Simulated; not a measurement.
Below is the output of a Python script on the program, Python API that makes an SCF with some post-processing of Al2O3, space group Cmc2_1. Write a script that gives it. Level of theory: r2SCAN, PAW, the default cutoff (500 eV here), 4×4×4 k-points, fixed occupations.

```xyz
10
Lattice="4.8356 -2.7522 0.0000 4.8356 2.7522 0.0000 0.0000 0.0000 4.9245" Properties=species:S:1:pos:R:3 pbc="T T T"
Al    8.0449   -0.8834    4.5885
Al    1.6262   -0.8834    4.5885
Al    8.0449    0.8834    2.1263
Al    1.6262    0.8834    2.1263
O     4.8356   -1.5462    2.4088
O     7.5327   -0.6608    2.8933
O     2.1384   -0.6608    2.8933
O     7.5327    0.6608    0.4310
O     2.1384    0.6608    0.4310
O     4.8356    1.5462    4.8711
```

```console
$ python survey_al2o3.py
F = E - TS                -5589.65334 eV
E                         -5589.65334 eV
Harris-Foulkes            -5589.65334 eV
Fermi level                   2.28575 eV
top filled band: band 24, participation ratio 0.051 of the cell
lowest empty band: band 25, participation ratio 0.433 of the cell
from Al to O, 1.682 A
  0.000 A     0.0534 e/A^3
  0.168 A     0.0563 e/A^3
  0.336 A     0.0773 e/A^3
  0.505 A     0.1842 e/A^3
  0.673 A     0.4497 e/A^3
  0.841 A     0.9150 e/A^3
  1.009 A     1.7108 e/A^3
  1.177 A     3.2802 e/A^3
  1.345 A     5.4299 e/A^3
  1.514 A     7.0674 e/A^3
  1.682 A     7.6209 e/A^3
g(E_F) = 0.377 states/eV per cell
states between -10 and -6 eV: 1.095
states between -6 and -3 eV: 15.044
states between -3 and 0 eV: 19.861
states between 0 and 3 eV: 0.001
top of band 24 at k = [0.0, 0.0, 0.0] 2.2858 eV
bottom of band 25 at k = [0.0, 0.0, 0.0] 7.2593 eV
gap by band count 4.974 eV, least direct gap 4.974 eV
```

The script that was run (others could print the same):

The script, `survey_al2o3.py`:
```python
import sys
import warnings

import dft as az
import numpy as np
from pymatgen.core import Structure
from scipy.ndimage import map_coordinates

warnings.simplefilter("ignore", az.DeckWarning)

system = (
    az.Lattice.from_parameters(5.563907, 5.563907, 4.924533, alpha=90.0, beta=90.0, gamma=59.29292)
    .atom("Al", (0.992329, 0.671363, 0.931772))
    .atom("Al", (0.328637, 0.007671, 0.931772))
    .atom("Al", (0.671363, 0.992329, 0.431772))
    .atom("Al", (0.007671, 0.328637, 0.431772))
    .atom("O", (0.780898, 0.219102, 0.489151))
    .atom("O", (0.898937, 0.658836, 0.587522))
    .atom("O", (0.341164, 0.101063, 0.587522))
    .atom("O", (0.658836, 0.898937, 0.087522))
    .atom("O", (0.101063, 0.341164, 0.087522))
    .atom("O", (0.219102, 0.780898, 0.989151))
)

calc = (
    system.calculation()
    .functional("r2scan")
    .kpoints(spacing=0.4)
    .occupations("fixed")
    .scf(tolerance=1e-07)
    .band_densities([("v1", "v1"), ("c1", "c1")])
    .density()
    .density_of_states(energy_step=0.05)
    .band_table()
)
try:
    outcome = calc.run()
except az.NonConvergedError as error:
    sys.exit(f"no convergence: {error}")
except az.RefusalError as error:
    sys.exit(f"input refused: {error}")
data = outcome.report

print("%-22s %14.5f eV" % ("F = E - TS", data["free_energy_ev"]))
print("%-22s %14.5f eV" % ("E", data["internal_energy_ev"]))
print("%-22s %14.5f eV" % ("Harris-Foulkes", data["harris_foulkes_ev"]))
print("%-22s %14.5f eV" % ("Fermi level", data["fermi_energy_ev"]))

for name, window in zip(("top filled band", "lowest empty band"), outcome.band_densities().windows):
    field = window.outcome.density.channels[0].density_e_per_ang3
    ratio = field.mean() ** 2 / np.mean(field ** 2)
    print(f"{name}: band {window.window.first}, participation ratio {ratio:.3f} of the cell")

final = Structure(outcome.lattice.cell_ang, [s.symbol for s in outcome.lattice.sites], [s.position_frac for s in outcome.lattice.sites])
rho = outcome.density()
total = sum(channel.density_e_per_ang3 for channel in rho.channels[:2])
grid_cell = np.asarray(rho.fft_grid_basis) @ outcome.lattice.cell_ang
partner = min(final.get_neighbors(final[0], 5.0), key=lambda n: n.nn_distance)
line = np.linspace(final[0].coords, partner.coords, 11)
points = (line @ np.linalg.inv(grid_cell)) * rho.dims
values = map_coordinates(total, points.T, order=3, mode="grid-wrap")
print(f"from {final[0].specie} to {partner.specie}, {partner.nn_distance:.3f} A")
for t, value in zip(np.linspace(0, partner.nn_distance, 11), values):
    print(f"{t:7.3f} A  {value:9.4f} e/A^3")

dos = outcome.density_of_states()
energy = np.asarray(dos.energies_ev) - dos.fermi_ev
states, count = np.asarray(dos.spin_summed_g_bin_mean_per_ev), np.asarray(dos.spin_summed_integrated)
g_fermi = float(np.interp(0.0, energy, states))
print(f"g(E_F) = {g_fermi:.3f} states/eV per cell")
for low, high in ((-10, -6), (-6, -3), (-3, 0), (0, 3)):
    print(f"states between {low} and {high} eV: {np.interp(high, energy, count) - np.interp(low, energy, count):.3f}")

levels = np.array(data["eigenvalues_ev"])
filled = round(data["n_electrons"] / 2)
top, bottom = levels[:, filled - 1], levels[:, filled]
print("top of band", filled, "at k =", data["kpoints_frac"][top.argmax()], f"{top.max():.4f} eV")
print("bottom of band", filled + 1, "at k =", data["kpoints_frac"][bottom.argmin()], f"{bottom.min():.4f} eV")
print(f"gap by band count {bottom.min() - top.max():.3f} eV, least direct gap {(bottom - top).min():.3f} eV")
```

What to keep in mind:
- Total energies depend on the potentials; only differences at equal settings carry meaning. A total without «per atom» is that of the cell as typed.
- Semilocal gaps usually lie well under measured ones.
- Under fixed occupations the level called the Fermi level is the highest filled one on the SCF mesh; off the mesh a filled band can lie a little above it.
- Only differences from the Fermi energy are physical; the zero of the scale is a convention.
- The crystal has a gap of about 4.97 eV on the mesh; bins of finite width blur the band edges.
- Densities and potentials on the grid are those of the valence electrons, and inside the cores they hang on the potentials used.
- This cell is a computed structure, which may not be the phase found in nature.
- Levels are Kohn-Sham eigenvalues on this mesh.
- The density of states is complete only as far up as bands were computed.
- Wall time of the script: 22 s on 1 thread of Arm Neoverse V1, with other jobs on the host, peak memory 0.66 GiB.

(Lines on the test bed's own set-up are left out of the output.)
